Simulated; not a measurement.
Pa, body-centred tetragonal: geometry optimisation

Computed with DFT, RPBE, plane waves (420 eV) with PAW, scalar-relativistic. (PAW data from PBE, frozen cores regenerated.)

k-point mesh 13×13×11, Fermi-Dirac smearing 0.1 eV, no spin polarisation. The volume is held at 100.0 % of the element's usual volume; shape and atoms relax.

Starting structure:

```
Pa
1.0
    -1.96246    1.96246    1.61896
     1.96246   -1.96246    1.61896
     1.96246    1.96246   -1.61896
Pa
1
Direct
  0.00000 0.00000 0.00000
```

What cell and pressure does it end with?

C2/m (spin ignored) with a = 3.942 Å, c = 3.211 Å (c/a = 0.815), at 1.3 GPa.

How much energy does the relaxation gain?

1.6 meV per atom.

The k-point mesh keeps fewer symmetry operations than the starting structure has, so the cell can leave it.

Time and hardware: the RPBE relaxation behind this needed 14 s on 4 threads (processor not recorded). The program was a development build.
